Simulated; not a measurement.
# AlN: least direct gap against volume per atom

Results calculated with an electronic-structure code, not measured. Kohn-Sham gap and band edges on the k mesh of a periodic cell at fixed atoms; k points in fractions of the reciprocal cell vectors; the gap counts as zero where a band crosses the Fermi level or it is under half the smearing width; plane waves with PAW datasets, Gamma-centred k mesh.

Cell of the first row (space group P6_3/mmc, No. 194):
```
AlN
1.0
      3.1639     0.0000     0.0000
     -1.5820     2.7400     0.0000
      0.0000     0.0000     3.9685
Al N
2 2
Direct
  0.33333 0.66667 0.75000
  0.66667 0.33333 0.25000
  0.33333 0.66667 0.25000
  0.66667 0.33333 0.75000
```

Settings of every row: functional PBEsol; dispersion none; spin none; wave cutoff 520 eV; k mesh 9x9x6; occupations gaussian; smearing width 0.05 eV.

Limits: odd k mesh can miss points on the zone edge; semilocal functionals tend to give too small a gap; the cell comes from a prototype or a list of computed structures and needn't be the stable phase.

```
row  volume per atom (Å³)  least direct gap (eV)  band gap (eV)
  1                 8.601                      ?              ?
  2                 8.835                  4.049          4.049
  3                  9.07                  3.862          3.862
  4                 9.304                   3.68           3.68
  5                 9.539                    3.5            3.5
  6                 9.773                  3.324          3.324
  7                10.008                  3.151          3.151
```

Question: what least direct gap should row 1 give?

Worked fit of least direct gap. Take t = volume per atom − 9.4, in Å³. The shown rows have t = -0.565, -0.33, -0.096, 0.139, 0.373, 0.608. Least squares give least direct gap = 3.6059 − 0.7668 × t + 0.0305 × t² eV; a straight line predicts inner rows, each left out in turn, worse (root mean square 0.004 against 0.00028 eV). All shown rows lie on it to the printed digit. The withheld row has t = -0.799, so the fit gives 3.6059 − 0.7668 × (-0.799) + 0.0305 × (-0.799)² = 4.238 eV.

The calculation gave 4.238 eV. The fit meets it to the printed digit. This row lies beyond the range of the fit.

The other values of row 1: band gap 4.23 eV.

Time and hardware: 7 timed runs behind this (PBEsol single point; inputs of 4 atoms) took 0.54 to 0.74 s of wall time each (median 0.62 s), on one thread of AMD EPYC 9R45 (Zen 5). Launch command: `dft run input.yaml --threads 1 --pin off --max-ram 2048MiB --backend cpu --events-out ev --progress --plain --runs-dir out`. The hosts were shared, and the program was a development build.
